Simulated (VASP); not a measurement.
Here is a VASP 6.6.1 calculation.

Contents of POSCAR:

```
CsBr
1.0
    4.3256222200      0.0000000000      0.0000000000
    0.0000000000      4.3256222200      0.0000000000
    0.0000000000      0.0000000000      4.3256222200
Cs Br
1 1
Direct
    0.0000000000      0.0000000000      0.0000000000
    0.5000000000      0.5000000000      0.5000000000
```

INCAR.step1

```
SYSTEM = CsBr
ALGO = Normal
EDIFF = 1E-5
ENCUT = 600
GGA = PE
ISMEAR = 0
LASPH = .True.
LCHARG = .False.
LREAL = .False.
LWAVE = .True.
NELM = 60
PREC = Accurate
SIGMA = 0.05
```

The input INCAR.step2:

```
SYSTEM = CsBr
AEXX = 0.1
ALGO = Normal
EDIFF = 1E-7
EDIFFG = -0.02
ENCUT = 600
HFRCUT = -1
IBRION = 2
ISIF = 3
ISMEAR = 0
ISTART = 1
LASPH = .True.
LCHARG = .False.
LHFCALC = .True.
LMIXTAU = .True.
LREAL = .False.
LWAVE = .False.
METAGGA = TPSS
NELM = 60
NSW = 60
PREC = Accurate
PRECFOCK = Normal
SIGMA = 0.05
```

The input KPOINTS:

```
k-points
0
Gamma
  3 3 3
  0 0 0
```

Potentials or basis: VASP PAW PBE potentials, release 64 (Cs_sv, Br).

Launch:

```console
$ cat potpaw_PBE.64/Cs_sv/POTCAR potpaw_PBE.64/Br/POTCAR > POTCAR
$ cp INCAR.step1 INCAR
$ mpirun -np 1 vasp_std > vasp.out
$ cp INCAR.step2 INCAR
$ mpirun -np 1 vasp_std > vasp.out
```

Question: Predict the band gap on the k mesh.

Answer: 5.37 eV, direct.

Question: What does it give for the relaxed cell?

Answer: a = 4.377 Å, b = 4.377 Å, c = 4.377 Å, α = 90.00°, β = 90.00°, γ = 90.00°.

Final structure:
```yaml
crystal:
  lattice:
    - [4.37679, 0.00000, 0.00000]
    - [0.00000, 4.37679, 0.00000]
    - [0.00000, 0.00000, 4.37679]
  atoms:
    - { symbol: Cs, position: [0.00000, 0.00000, 0.00000] }
    - { symbol: Br, position: [0.50000, 0.50000, 0.50000] }
```

Caveat: the k mesh is coarse (spacing up to 0.48 Å⁻¹), so the values aren't converged, least of all with exact exchange; spin-orbit coupling is left out, which moves the levels of the heavy elements.

The TPSSh cell relaxation behind this (2 atoms in its input) took 5.6 min of wall time on one MPI rank of Intel Xeon Platinum 8488C (Sapphire Rapids). The host was shared, so the time is rough.
